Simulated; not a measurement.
# Si: pressure and energy above lowest point against volume scale

All results are calculated. Free energy against uniform scaling of the volume at fixed shape and fractions; periodic cell, basis, potentials, k mesh and filling as listed.

The cell before it is scaled or strained (space group I4/mmm, No. 139):
```
CELL_PARAMETERS angstrom
-3.32540 3.32540 1.92240
3.32540 -3.32540 1.92240
3.32540 3.32540 -1.92240
ATOMIC_POSITIONS crystal
Si 0.17880 0.17880 0.35760
Si 0.82120 0.82120 0.64240
Si 0.17880 0.82120 0.00000
Si 0.82120 0.17880 0.00000
```

Settings of every row: functional PBE; dispersion none; potentials PAW; wave cutoff 450 eV; density cutoff 1800 eV; k mesh 7x7x7; k shift 0x0x0; occupations fermi dirac; smearing width 0.1 eV; spin none.

Limits: coarse k mesh, up to 40 meV an atom off; the cell comes from a prototype or a list of computed structures and needn't be the stable phase.

| row | volume scale | V (Å³/atom) | pressure (GPa) | energy above lowest point (meV/atom) |
| --- | --- | --- | --- | --- |
| 1 | 0.92 | 19.558 | ? | ? |
| 2 | 0.9467 | 20.125 | 6.75 | 28.7 |
| 3 | 0.9733 | 20.691 | 3.87 | 10 |
| 4 | 1 | 21.258 | 1.37 | 0.9 |
| 5 | 1.0267 | 21.826 | -0.82 | 0 |
| 6 | 1.0533 | 22.392 | -2.71 | 6.3 |
| 7 | 1.08 | 22.959 | -4.36 | 18.9 |

Question: what pressure and energy above lowest point should row 1 give?

Worked fit of pressure. Take u = (V_r/V)^(2/3) − 1 with V_r = 21.542 Å³ an atom, which is twice the finite (Eulerian) strain; such expansions in the strain, on which the Birch-Murnaghan equation of state is built, carry the rest volume and the bulk modulus. The shown rows have u = 0.04641, 0.02723, 0.00889, -0.00869, -0.02547, -0.04158. Least squares give pressure = 0.235 + 124.53 × u + 339.4 × u² GPa; a straight line predicts inner rows, each left out in turn, worse (root mean square 0.25 against 0.0074 GPa). The rows lie off it by 0.00, -0.01, 0.00, 0.00, 0.01, 0.00. The pressure vanishes at u = -0.0019, or V = 21.6 Å³ an atom, and there the bulk modulus at fixed shape and fractions is B = −V dP/dV = (2/3)(1 + u) dP/du = 82 GPa. Letting shape and atoms relax would as a rule lower it, by much in layered, chain or molecular crystals. The withheld row has u = 0.06653, so the fit gives 0.235 + 124.53 × (0.06653) + 339.4 × (0.06653)² = 10.02 GPa.

The calculation gave 10.04 GPa. The fit lies 0.02 GPa (0.14 % of the column's range) below it; its largest miss of a shown row is 0.01 GPa. This row lies beyond the range of the fit.

Worked fit of energy above lowest point. Take u = (V_r/V)^(2/3) − 1 with V_r = 21.542 Å³ an atom, which is twice the finite (Eulerian) strain; such expansions in the strain, on which the Birch-Murnaghan equation of state is built, carry the rest volume and the bulk modulus. The shown rows have u = 0.04641, 0.02723, 0.00889, -0.00869, -0.02547, -0.04158. Least squares give energy above lowest point = −0.54 + 50.3 × u + 12471 × u² meV/atom; a straight line predicts inner rows, each left out in turn, worse (root mean square 9.3 against 0.067 meV/atom). The rows lie off it by 0.0, -0.1, 0.0, 0.0, 0.0, 0.0. Its lowest point lies at u = -0.0020, or V = 21.61 Å³ an atom, and the curvature there gives the bulk modulus at fixed shape and fractions, B = (4/9)(1 + u)² E″(u)/V = 81.9 GPa. Letting shape and atoms relax would as a rule lower it, by much in layered, chain or molecular crystals. The withheld row has u = 0.06653, so the fit gives −0.54 + 50.3 × (0.06653) + 12471 × (0.06653)² = 58.0 meV/atom.

The calculation gave 58.3 meV/atom. The fit lies 0.3 meV/atom (0.51 % of the column's range) below it; its largest miss of a shown row is 0.1 meV/atom. This row lies beyond the range of the fit.

Time and hardware: 7 timed runs behind this (inputs of 4 atoms) needed 1.9 to 2.3 s of wall time each (median 2.2 s), on one thread of Arm Neoverse V2. The hosts were shared, so the times are rough. The program was a development build.
